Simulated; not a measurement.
Predict the output of the script below (Python API).

`run_kconv.py`:
```python
import dft as az
import pandas as pd


def main() -> None:
    xtal = (
        az.Lattice.from_parameters(3.99359, 3.99359, 6.58611, alpha=90, beta=90, gamma=120)
        .space_group(186)
        .atom('Ga', [1 / 3, 2 / 3, 0.99998])
        .atom('As', [1 / 3, 2 / 3, 0.37402])
    )

    job = xtal.calculation().basis(450).occupations('fixed').stress()

    rows = []
    for value in [(3, 3, 1), (3, 3, 2), (6, 6, 2), (6, 6, 4), (12, 12, 4)]:
        report = job.kpoints(mesh=value).run().report
        rows.append((value, report['free_energy_ev'] / len(report['lattice']['sites']), report['n_iterations'], sum(report['stress_gpa'][i][i] for i in range(3)) / 3, report['n_kpoints']))

    table = pd.DataFrame(rows, columns=['mesh', 'F/atom (eV)', 'iterations', 'P (GPa)', 'k-points'])
    print(table.round(5).to_string(index=False))

    for row in rows[:-1]:
        shift = 1000 * (row[1] - rows[-1][1])
        print(f'{row[0]}: {shift:+.2f} meV/atom' + ('  (within 5 meV)' if abs(shift) < 5 else ''))


if __name__ == '__main__':
    main()
```

`python run_kconv.py` gives:
```text
       mesh  F/atom (eV)  iterations  P (GPa)  k-points
  (3, 3, 1)  -4319.81858           8  2.81823         3
  (3, 3, 2)  -4319.76522           8  3.32814         6
  (6, 6, 2)  -4319.90864           6  2.68402        14
  (6, 6, 4)  -4319.90484           6  2.74630        21
(12, 12, 4)  -4319.91104           6  2.75395        57
(3, 3, 1): +92.46 meV/atom
(3, 3, 2): +145.82 meV/atom
(6, 6, 2): +2.40 meV/atom  (within 5 meV)
(6, 6, 4): +6.20 meV/atom
```

Notes:
- Pressure is positive in compression.
- A row within the bound is followed by one outside it, so the series isn't shown to be converged.
- No functional is typed, so the default, PBE, holds.
- This cell is a computed structure, which may not be the phase found in nature.
- Shifts are counted from the finest mesh, which is itself no proven limit.
- Hardware and time: 21 s on 1 thread of Arm Neoverse V2, with other jobs on the host, peak memory 0.52 GiB.
